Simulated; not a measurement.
This session for cell relaxations under several functionals of NaI, space group Fm-3m with the DFT code, driven from Python holds a mistake.

Notebook, run cell by cell (the value of a cell's last expression is shown):

**Cell 1**
```python
import dft
import numpy as np
```

**Cell 2**
```python
def edges_and_angles(cell):
    cell = np.asarray(cell)
    a, b, c = np.linalg.norm(cell, axis=1)
    cosines = cell[1] @ cell[2] / (b * c), cell[0] @ cell[2] / (a * c), cell[0] @ cell[1] / (a * b)
    return (a, b, c, *np.degrees(np.arccos(cosines)))
```

**Cell 3**
```python
xtal = (
    dft.Lattice.from_parameters(4.576961, 4.576961, 4.576961, alpha=60.0, beta=60.0, gamma=60.0)
    .atom("Na", [0.0, 0.0, 0.0])
    .atom("I", [0.5, 0.5, 0.5])
)
```

**Cell 4**
```python
xtal.resolved().tree()["lattice"]
```
Output:
```text
((4.576961, 0.0, 0.0), (2.2884805000000004, 3.9637644981306277, 0.0),
 (2.2884805000000004, 1.3212548327102094, 3.7370730075395455))
```

**Cell 5**
```python
setup = (
    xtal.calculation()
    .basis(510)
    .kpoints(mesh=(6, 6, 6))
    .occupations(dft.OccupationsMethod.FIXED)
    .relax(cell=True, force_tolerance=0.05, max_steps=30, fix_cell=["isif"])
)

levels = [("pbe", "d4"), ("pbe", "none"), ("revpbe", "d3bj")]
print("level            a       b       c    alpha   beta  gamma  V/atom  steps")
for name, dispersion in levels:
    seen = []
    run = setup.functional(name, dispersion=dispersion).session().plan()
    result = run.execute(on_event=lambda e: seen.append(e) if e["event"] == "relax_step" else None)
    cell = result.lattice.cell_ang
    label = name if dispersion == "none" else f"{name}+{dispersion}"
    print("{:13s} {:7.4f} {:7.4f} {:7.4f} {:6.2f} {:6.2f} {:6.2f}".format(label, *edges_and_angles(cell)), f"{abs(np.linalg.det(cell)) / len(result.lattice.sites):7.3f} {len(seen):5d}")
```
Output:
```text
Traceback (most recent call last):
  File "<cell 5>", line 6, in <module>
    .relax(cell=True, force_tolerance=0.05, max_steps=30, fix_cell=["isif"])
     ~~~~~^^^^^^^^^^^^^^^^^^^^^^^^^^^^^^^^^^^^^^^^^^^^^^^^^^^^^^^^^^^^^^^^^^
  ...
dft.errors.InputError: .relax(fix_cell[0]='isif'): not one of a, b, c, alpha, beta, gamma, b/a, c/a, c/b, volume, angles, shape  [relax.cell.fix[]]
```

Why does it end like this?

The fault: unknown cell word. The correction:

```diff
--- before
+++ after
@@
     .occupations(dft.OccupationsMethod.FIXED)
-    .relax(cell=True, force_tolerance=0.05, max_steps=30, fix_cell=["isif"])
+    .relax(cell=True, force_tolerance=0.05, max_steps=30)
 )
```

The cells in order, each with its output:

(earlier cells as before)

**Cell 5**
```python
setup = (
    xtal.calculation()
    .basis(510)
    .kpoints(mesh=(6, 6, 6))
    .occupations(dft.OccupationsMethod.FIXED)
    .relax(cell=True, force_tolerance=0.05, max_steps=30)
)

levels = [("pbe", "d4"), ("pbe", "none"), ("revpbe", "d3bj")]
print("level            a       b       c    alpha   beta  gamma  V/atom  steps")
for name, dispersion in levels:
    seen = []
    run = setup.functional(name, dispersion=dispersion).session().plan()
    result = run.execute(on_event=lambda e: seen.append(e) if e["event"] == "relax_step" else None)
    cell = result.lattice.cell_ang
    label = name if dispersion == "none" else f"{name}+{dispersion}"
    print("{:13s} {:7.4f} {:7.4f} {:7.4f} {:6.2f} {:6.2f} {:6.2f}".format(label, *edges_and_angles(cell)), f"{abs(np.linalg.det(cell)) / len(result.lattice.sites):7.3f} {len(seen):5d}")
```
Output:
```text
level            a       b       c    alpha   beta  gamma  V/atom  steps
pbe+d4         4.5307  4.5307  4.5307  60.00  60.00  60.00  32.881     4
pbe            4.6161  4.6161  4.6161  60.00  60.00  60.00  34.776     4
revpbe+d3bj    4.4836  4.4836  4.4836  60.00  60.00  60.00  31.867     5
```

Forces vanish by symmetry, so the ions can't move, and the end may be a saddle. Edges and angles are those of the cell as typed, here a primitive one, not of the conventional cell. The starting cell is as deposited in a crystallographic database; the results hold for this polymorph, which needn't be the stable one. Hardware and time: 14 s on 1 thread of Arm Neoverse V2, on a shared host, peak memory 0.43 GiB.
